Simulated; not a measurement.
# Relaxing Mn₃GeC

Method: DFT r2SCAN, scalar-relativistic, plane waves, PAW.

The start is a database structure of Mn₃GeC, space group Pm-3m (No. 221).

The final relaxation ran on this input, with the default PAW datasets:

```yaml
crystal:
  lattice:
    - [4.0320680891, 0.0, 0.0]
    - [0.0, 4.0320680891, 0.0]
    - [0.0, 0.0, 4.0320680891]
  atoms:
    - { symbol: Mn, position: [0.5, 0.0, 0.5], spin: 3.47 }
    - { symbol: Mn, position: [0.0, 0.5, 0.5], spin: 3.47 }
    - { symbol: Mn, position: [0.5, 0.5, 0.0], spin: 3.47 }
    - { symbol: Ge, position: [0.0, 0.0, 0.0] }
    - { symbol: C, position: [0.5, 0.5, 0.5], spin: -0.23 }
basis:
  ecutwfc: 500
kpoints:
  mp_grid: { grid: [10, 10, 10] }
hamiltonian:
  xc: r2scan
scf:
  occupations: { method: gaussian, width: 0.1 }
output:
  forces: true
  stress: true
  eigenvalues: true
  populations: true
magnetization:
  spin_polarized: true
relax:
  adjacent_minimum: "off"
  f_tol: 0.01
  max_steps: 80
  cell: { stress_tol: 0.05 }
```

Launched as:

```bash
dft run input.yaml --threads 1 --pin off --max-ram 2560MiB --backend cpu --events-out ev --progress --plain --runs-dir out
```

The run took 4.5 min on 1 thread of Arm Neoverse V1 (shared host), peak memory 0.72 GiB.

The program printed at the end:

```
--- Forces (eV/Å), atoms counted from 1 ---
  atom   1  Mn     0.00000000     0.00000000     0.00000000
  atom   2  Mn     0.00000000     0.00000000     0.00000000
  atom   3  Mn     0.00000000     0.00000000     0.00000000
  atom   4  Ge     0.00000000     0.00000000     0.00000000
  atom   5  C      0.00000000     0.00000000     0.00000000
  max |Σ_I F_I| component: 7.63e-30 eV/Å
--- Stress (GPa, compression-positive) ---
        0.002828       0.000000       0.000000
        0.000000       0.002828       0.000000
        0.000000       0.000000       0.002828
  P = ⅓ Tr σ = 0.0028 GPa (0.028 kbar)
  k-point 0 ↑: bands = ["-70.2789", "-70.2526", "-70.2526", "-37.8306", "-37.8306", "-37.8306", "-37.7876", "-37.7876", "-37.7876", "-37.6465", "-37.6465", "-37.6465", "-10.6188", "-10.6188", "-10.6188", "-10.6147", "-10.6147", "0.6402", "4.3959", "9.9679", "9.9679", "9.9679", "10.0876", "10.0876", "10.8179", "10.8179", "10.8179", "11.7458", "11.7458", "11.7458", "12.2551", "12.2551", "12.6275", "12.8140", "12.8140", "12.8140", "14.4990", "15.6367", "15.6367", "15.6367", "18.9729", "18.9729", "20.9818", "24.6488", "24.6488"]
  k-point 1 ↑: bands = ["-70.2783", "-70.2532", "-70.2526", "-37.8292", "-37.8292", "-37.8287", "-37.7881", "-37.7881", "-37.7878", "-37.6487", "-37.6475", "-37.6475", "-10.6187", "-10.6187", "-10.6187", "-10.6146", "-10.6141", "0.7098", "4.4283", "9.8804", "9.9451", "9.9451", "9.9868", "10.1459", "10.6097", "10.6993", "10.6993", "11.7237", "11.8018", "11.8018", "12.1832", "12.2570", "12.5903", "12.8141", "12.9163", "12.9163", "14.4185", "15.7212", "15.7212", "15.8173", "18.9985", "19.3414", "21.2587", "24.1099", "24.1099"]
  k-point 2 ↑: bands = ["-70.2767", "-70.2548", "-70.2526", "-37.8252", "-37.8252", "-37.8234", "-37.7895", "-37.7895", "-37.7880", "-37.6546", "-37.6501", "-37.6501", "-10.6187", "-10.6187", "-10.6187", "-10.6143", "-10.6124", "0.9060", "4.5022", "9.2758", "9.8831", "9.8831", "10.0385", "10.3111", "10.3224", "10.4759", "10.4759", "11.6633", "11.8421", "11.8431", "11.8431", "12.2600", "12.4823", "12.8144", "13.2260", "13.2260", "14.4207", "15.9269", "15.9269", "16.0537", "19.0781", "20.3287", "22.0412", "23.1347", "23.1879"]
  k-point 55 ↓: bands = ["-65.2793", "-65.2793", "-65.2793", "-33.1597", "-32.9241", "-32.9241", "-32.7587", "-32.7587", "-32.7587", "-32.6352", "-32.6352", "-32.6352", "-10.6079", "-10.6079", "-10.6079", "-10.5953", "-10.5953", "2.9895", "5.6425", "8.4440", "8.4440", "8.4440", "10.8525", "10.8525", "10.8525", "14.8643", "14.8643", "14.8643", "15.5775", "15.5775", "15.5775", "16.7507", "16.7507", "17.0876", "17.6172", "17.6172", "17.6172", "19.0802", "19.0802", "19.0802", "24.7646", "24.7646", "24.7646", "25.6708", "26.9208"]
--- Relaxed structure (3 steps of the walk, 3 accepted, 1 SCFs on fresh bases) ---
  F+E_penalty+E_count = -16266.90482698 eV   max|allowed force component| = 6.390e-30 eV/Å   (the final SCF, on the basis selected at the relaxed cell)
  cell:  # Å, volume = 65.6818 Å³
    - [4.034734, 0.000000, 0.000000]
    - [0.000000, 4.034734, 0.0]
    - [0.0, 0.0, 4.034734]
  atoms:
    - { symbol: Mn, position: [0.5, 0.000000, 0.5] }
    - { symbol: Mn, position: [0.000000, 0.5, 0.5] }
    - { symbol: Mn, position: [0.5, 0.5, 0.000000] }
    - { symbol: Ge, position: [0.000000, 0.000000, 0.000000] }
    - { symbol: C, position: [0.5, 0.5, 0.5] }
--- Löwdin populations: 5 sites ---
  site symbol q [e]    m [muB]
     0     Mn     14.1623     3.7019
     1     Mn     14.1623     3.7019
     2     Mn     14.1623     3.7019
     3     Ge     14.9942    -0.2627
     4      C      5.1355    -0.2478
  spilling = 0.006084 (of n_electrons = 63.000000)
```

Total energies depend on the potentials used, so only differences within one code and one set of settings carry meaning.

The result has space group Pm-3m (No. 221). Mn has 2 C at 2.02 Å; Ge has 12 Mn at 2.85 Å; around C lie 6 Mn at 2.02 Å.

Against the elements it lies at -0.13 eV/atom. The zero of energy is the elements' standard structures at the same level; no fitted shifts are applied.

For metals, differences of a few meV/atom aren't resolved. The magnetic state reached may not be the lowest.

Symmetry constrained the relaxation, so the result can be a saddle point.